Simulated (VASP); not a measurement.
# InAs (P6_3mc) in VASP: a series of runs, part 3 of 3

VASP 6.6.1.

### Step 6. Phonons, LDA

Input file POSCAR:

```
InAs
1.0
    4.3113997005      0.0000000000      0.0000000000
   -2.1556998503      3.7337816665      0.0000000000
    0.0000000000      0.0000000000      7.0887855800
In As
2 2
Direct
    0.3333333333      0.6666666667      0.0005881400
    0.6666666667      0.3333333333      0.5005881400
    0.3333333333      0.6666666667      0.3749118600
    0.6666666667      0.3333333333      0.8749118600
```

Input file INCAR.step1:

```
PREC = Accurate
ENCUT = 600
EDIFF = 1E-8
ISMEAR = 0
SIGMA = 0.02
LREAL = F
LASPH = T
NELM = 80
ALGO = Normal
ISIF = 3
LWAVE = F
LCHARG = F
GGA = CA
IBRION = 2
NSW = 40
EDIFFG = -0.002
```

Input file INCAR.step2:

```
PREC = Accurate
ENCUT = 600
EDIFF = 1E-8
ISMEAR = 0
SIGMA = 0.02
LREAL = F
LASPH = T
NELM = 80
ALGO = Normal
ISIF = 2
LWAVE = F
LCHARG = F
GGA = CA
IBRION = 6
NFREE = 2
POTIM = 0.015
NSW = 1
```

Input file KPOINTS:

```
regular mesh
0
Gamma
  5 5 3
```

Potentials or basis: VASP PAW LDA potentials, release 64 (In_d, As).

Launch:

```bash
cat potpaw_LDA.64/In_d/POTCAR potpaw_LDA.64/As/POTCAR > POTCAR
cp INCAR.step1 INCAR
mpirun -np 1 vasp_std > vasp.out
cp CONTCAR POSCAR
cp INCAR.step2 INCAR
mpirun -np 1 vasp_std > vasp.out
```

OUTCAR:

```text
PREC = Accurate
   ENCUT = 600
   EDIFF = 1E-8
   ISMEAR = 0
   LREAL = F
   LASPH = T
   NELM = 80
   ISIF = 2
   GGA = CA
   IBRION = 6
   NFREE = 2
   POTIM = 0.015
   NSW = 1

 ion  position               nearest neighbor table
   1  0.333  0.667  0.001-   4 2.61   4 2.61   4 2.61   3 2.62
   2  0.667  0.333  0.501-   3 2.61   3 2.61   3 2.61   4 2.62
   3  0.333  0.667  0.375-   2 2.61   2 2.61   2 2.61   1 2.62
   4  0.667  0.333  0.875-   1 2.61   1 2.61   1 2.61   2 2.62

  LATTYP: Found a hexagonal cell.
 ALAT       =     4.2594162212
 C/A-ratio  =     1.6433274472

  Lattice vectors:

 A1 = (   4.2594162212,   0.0000000000,   0.0000000000)
 A2 = (  -2.1297081107,   3.6887626529,   0.0000000000)
 A3 = (   0.0000000000,   0.0000000000,   6.9996155853)

Analysis of symmetry for initial positions (statically):
[... 495 lines left out ...]
      5      -9.9472      2.00000
      6      -9.9472      2.00000
[... 320 lines left out ...]
  FREE ENERGIE OF THE ION-ELECTRON SYSTEM (eV)
  ---------------------------------------------------
  free  energy   TOTEN  =       -17.9653137553 eV

  energy  without entropy=      -17.9650128542  energy(sigma->0) =      -17.96516330

 INTERNAL STRAIN TENSORS FROM DISPLACED ATOMS
 ============================================

 INTERNAL STRAIN TENSOR FOR ION    1 for displacements in x,y,z  (eV/Angst):
          X           Y           Z          XY          YZ          ZX
  --------------------------------------------------------------------------------
  x     0.00000    -0.00000     0.00000    -7.92341     0.00000    -5.17013
  y    -7.92341     7.92341     0.00000    -0.00000    -5.17013     0.00000
  z    -4.77743    -4.77743     8.92296     0.00000     0.00000     0.00000

 INTERNAL STRAIN TENSOR FOR ION    4 for displacements in x,y,z  (eV/Angst):
          X           Y           Z          XY          YZ          ZX
  --------------------------------------------------------------------------------
  x    -0.00000     0.00000     0.00000     8.70993    -0.00000     5.18813
  y     8.70993    -8.70993     0.00000     0.00000     5.18813    -0.00000
  z     4.76477     4.76477    -8.92681    -0.00000     0.00000     0.00000

 Eigenvectors and eigenvalues of the dynamical matrix
 ----------------------------------------------------

   1 f  =    6.473497 THz    40.674183 2PiTHz  215.932624 cm-1    26.772221 meV
             X         Y         Z           dx          dy          dz
     -0.000000  2.459175  0.005669    -0.000000   -0.000000    0.444676
      2.129708  1.229588  3.505476    -0.000000   -0.000000    0.444676
     -0.000000  2.459175  2.622687     0.000000    0.000000   -0.549785
      2.129708  1.229588  6.122495     0.000000    0.000000   -0.549785
[... 71 lines left out ...]
  12 f/i=    0.004040 THz     0.025383 2PiTHz    0.134753 cm-1     0.016707 meV
             X         Y         Z           dx          dy          dz
     -0.000000  2.459175  0.005669     0.000000   -0.000000    0.549785
      2.129708  1.229588  3.505476     0.000000   -0.000000    0.549785
     -0.000000  2.459175  2.622687     0.000000   -0.000000    0.444676
      2.129708  1.229588  6.122495     0.000000   -0.000000    0.444676

 ELASTIC MODULI CONTR FROM IONIC RELAXATION (kBar)
 Direction    XX          YY          ZZ          XY          YZ          ZX
 --------------------------------------------------------------------------------
 XX        -407.0641    236.4771    159.5512      0.0000      0.0000      0.0000
 YY         236.4771   -407.0641    159.5512      0.0000     -0.0000     -0.0000
 ZZ         159.5512    159.5512   -298.4587     -0.0000     -0.0000     -0.0000
 XY           0.0000      0.0000     -0.0000   -321.7706      0.0000      0.0000
 YZ          -0.0000      0.0000     -0.0000      0.0000   -102.1706      0.0000
 ZX          -0.0000      0.0000     -0.0000      0.0000      0.0000   -102.1705
 --------------------------------------------------------------------------------
```

OUTCAR.step1:

```text
PREC = Accurate
   ENCUT = 600
   EDIFF = 1E-8
   ISMEAR = 0
   LREAL = F
   LASPH = T
   NELM = 80
   ISIF = 3
   GGA = CA
   IBRION = 2
   NSW = 40
   EDIFFG = -0.002
[... 722 lines left out ...]
 cond. band min:       4.4575930835   @ k =   0.0000   0.0000   0.0000
 fundamental gap:      0.0000000900
 Fermi energy:         4.4575930385

 k-point     1 :       0.0000    0.0000    0.0000
  band No.  band energies     occupation
      1     -10.1090      2.00000
      2      -9.9786      2.00000
      3      -9.9713      2.00000
      4      -9.9713      2.00000
      5      -9.9506      2.00000
      6      -9.9506      2.00000
[... 270 lines left out ...]
  FREE ENERGIE OF THE ION-ELECTRON SYSTEM (eV)
  ---------------------------------------------------
  free  energy   TOTEN  =       -17.9666149260 eV

  energy  without entropy=      -17.9663140249  energy(sigma->0) =      -17.96646448

 reached required accuracy - stopping structural energy minimisation
```

OSZICAR.step1:

```text
N       E                     dE             d eps       ncg     rms          rms(c)
DAV:   1     0.310675821379E+03    0.31068E+03   -0.18440E+04   440   0.197E+03
DAV:   2     0.139803877626E+02   -0.29670E+03   -0.29210E+03   440   0.432E+02
DAV:   3    -0.172599054545E+02   -0.31240E+02   -0.31082E+02   548   0.155E+02
[... 81 lines left out ...]
DAV:   2    -0.179666215041E+02    0.11224E-04   -0.87206E-05   690   0.109E-01    0.150E-02
DAV:   3    -0.179666156217E+02    0.58824E-05   -0.13703E-05   690   0.494E-02    0.591E-03
DAV:   4    -0.179666149908E+02    0.63091E-06   -0.25232E-06   674   0.164E-02    0.382E-03
DAV:   5    -0.179666149358E+02    0.55041E-07   -0.19956E-07   620   0.556E-03    0.178E-03
DAV:   6    -0.179666149260E+02    0.97616E-08   -0.31366E-08   438   0.256E-03
   8 F= -.17966615E+02 E0= -.17966464E+02  d E =-.824923E-05
```

Wall time 3.7 min (1 thread of Intel Xeon 6975P-C (Granite Rapids), shared host); peak memory 0.33 GiB.

Results:

```
Relaxed volume                                          : 27.49 Å³/atom
Relaxed cell                                            : a = 4.259 Å, b = 4.259 Å, c = 7.000 Å, α = 90.00°, β = 90.00°, γ = 120.00°
Space group after relaxing (to 0.05 Å)                  : P6_3mc (No. 186)
Highest phonon frequency at Γ, LO-TO splitting left out : 216 cm⁻¹
```

The path:
```tsv
step	energy change (eV)	largest force (eV/Å)	pressure (GPa)	volume (Å³)
1	0.0000	0.0182	-2.02	114.11
2	-0.0220	0.0019	0.97	108.27
3	-0.0271	0.0079	0.00	109.98
4	-0.0271	0.0076	0.04	109.90
5	-0.0271	0.0036	-0.01	110.01
6	-0.0271	0.0039	-0.01	110.00
7	-0.0272	0.0020	-0.01	109.99
8	-0.0272	0.0006	0.00	109.98
```

Final structure:
```
In As
1.0
     4.25942    0.00000    0.00000
    -2.12971    3.68876    0.00000
     0.00000    0.00000    6.99962
In As
2 2
Direct
  0.33333 0.66667 0.00081
  0.66667 0.33333 0.50081
  0.33333 0.66667 0.37469
  0.66667 0.33333 0.87469
```

Phonon frequencies in cm⁻¹ (negative: imaginary):
| q point | frequencies |
| --- | --- |
| (0.000, 0.000, 0.000) | 0 0 0 36 36 148 196 196 206 214 214 216 |

### Step 7. For comparison

An earlier run on the cell as given: functional PBE; potentials or basis VASP PAW PBE potentials, release 64 (In_d, As); cutoff 520 eV; k mesh 7 × 7 × 4; occupations fermi-dirac, width 0.05 eV; no spin polarisation.

- Pressure: 2.0 GPa
- Largest force: 0.009 eV/Å
- Band gap on the k mesh: none (metal or under the smearing width)

### Step 8. Summary

| task | level | potentials or basis | cell | k mesh | cutoff (eV) | smearing | k mesh for the DOS | occupations for the DOS | gap on the mesh (eV) | pressure (GPa) |
| --- | --- | --- | --- | --- | --- | --- | --- | --- | --- | --- |
| optical spectrum | LDA | VASP PAW LDA potentials, release 64 (In_d, As) | as given | 7 × 7 × 4 | 520 | gaussian 0.02 eV | - | - | none | -2.2 |
| density of states | LDA | VASP PAW LDA potentials, release 64 (In_d, As) | as given | 7 × 7 × 4 | 520 | gaussian 0.02 eV | 11 × 11 × 6 | tetrahedron | - | - |
| electric field gradients | LDA | VASP PAW LDA potentials, release 64 (In_d, As) | as given | 7 × 7 × 4 | 520 | gaussian 0.02 eV | - | - | none | -2.2 |
| core levels | LDA | VASP PAW LDA potentials, release 64 (In_d, As) | as given | 7 × 7 × 4 | 520 | gaussian 0.02 eV | - | - | none | -2.2 |
| phonons | LDA | VASP PAW LDA potentials, release 64 (In_d, As) | relaxed | 5 × 5 × 3 | 600 | gaussian 0.02 eV | - | - | - | - |
| single point | PBE | VASP PAW PBE potentials, release 64 (In_d, As) | as given | 7 × 7 × 4 | 520 | fermi-dirac 0.05 eV | - | - | none | 2.0 |

Alike in all rows: no spin polarisation.

Caveats: this crystal is a semiconductor, whose small gap the functional closes, so the metal is an error of the method (some runs); spectra need much finer meshes, so this one isn't converged (some runs); independent-particle spectra lack excitons (some runs); the intraband (Drude) part of a metal's response may be missing (some runs); tetrahedron occupations give inexact forces and stress in metals (some runs).

Absolute energies hang on the potentials; compare differences alone.
